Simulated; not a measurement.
**Zn: the effect of functional**

The system is Zn.

```
Zn
1.0
     2.70514    0.00000    0.00000
    -1.35257    2.34272    0.00000
     0.00000    0.00000    5.03135
Zn
2
Direct
  0.66667 0.33333 0.75000
  0.33333 0.66667 0.25000
```

The cell isn't the ideal one: volume scaled by 1.04.

Alike in all runs:

| Item | Value |
| --- | --- |
| Program | unnamed code |
| Task | single point |
| Potentials or basis | all-electron LAPW, scalar-relativistic |
| Cutoff | 256 eV (chosen from the basis error) |
| Basis error allowed | 0.001 eV/atom |
| k mesh | 11 × 11 × 6 |
| Occupations | fermi-dirac, width 0.05 eV |
| Spin | no spin polarisation |

Q: One run gave: pressure -7.0 GPa. Which functional did it use?
A. PBEsol
B. r2SCAN
C. LDA

A: B.

```tsv
functional	pressure (GPa)
LDA	-10.9
PBEsol	-7.8
r2SCAN	-7.0
```

Timing: 3 timed runs behind this (inputs of 2 atoms) took 25 to 29 s of wall time each, on one thread of Intel Xeon at 2.5 GHz (Skylake/Cascade Lake). The hosts were shared with other jobs. The program was a development build.
